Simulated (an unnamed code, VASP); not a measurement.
Two plane-wave programs on AlH3

```
Al H
1.0
     5.38062    0.00000    0.00000
     0.00000    7.35553    0.00000
     0.00000    0.00000    5.77509
Al H
6 18
Direct
  0.00000 0.00000 0.50000
  0.50000 0.50000 0.00000
  0.78891 0.08649 0.00000
  0.21109 0.91351 0.00000
  0.28891 0.41351 0.50000
  0.71109 0.58649 0.50000
  0.00000 0.50000 0.50000
  0.50000 0.00000 0.00000
  0.79656 0.08611 0.29877
  0.20344 0.91389 0.29877
  0.29656 0.41389 0.20123
  0.70344 0.58611 0.20123
  0.20344 0.91389 0.70123
  0.79656 0.08611 0.70123
  0.70344 0.58611 0.79877
  0.29656 0.41389 0.79877
  0.10091 0.13939 0.00000
  0.89909 0.86061 0.00000
  0.60091 0.36061 0.50000
  0.39909 0.63939 0.50000
  0.67875 0.30250 0.00000
  0.32125 0.69750 0.00000
  0.17875 0.19750 0.50000
  0.82125 0.80250 0.50000
```

Alike in both runs: functional PBE; k mesh 4 × 3 × 4; occupations fermi-dirac, width 0.02 eV; no spin polarisation.

The unnamed code relaxed the structure, and its values are those at the end. VASP's run is a single point on that final structure, the one shown.

```csv
,VASP,unnamed code
version,VASP 6.6.1,unnamed code
potentials or method,"VASP PAW PBE potentials, release 64 (Al, H)","plane-wave PAW, scalar-relativistic"
plane-wave cutoff (eV),520,420
valence electrons in the cell,36,36
```

```csv
,VASP,unnamed code,unnamed code less VASP
gap on the k mesh at the Fermi level (eV),3.25,3.27,+0.012
pressure (GPa),1.0,1.2,+0.19
rms of the force components (eV/Å),0.007,0.007,+0.0002
```

The unnamed code warned: «stress_scf_threshold_loose».

Caveats: an odd mesh through Γ misses points on the zone boundary, where band edges often lie. A hybrid or GW would open this gap; PBE tends to underestimate it.

Cost of the runs:

|  | unnamed code | VASP |
| --- | --- | --- |
| wall time | 46 s | not given |
| run on | 1 thread | 1 core |
| processor | not recorded | Intel Xeon Platinum 8488C (Sapphire Rapids) |
| launch command | `dft run input.yaml --threads 1 --pin off --max-ram 3072MiB --backend cpu --events-out ev --progress --plain --runs-dir out` | `mpirun -np 1 vasp_std > vasp.out` |

Each run was timed once on a shared host, so it is rough. The unnamed code's time covers its whole relaxation, of 5 steps. The unnamed code was a development build.
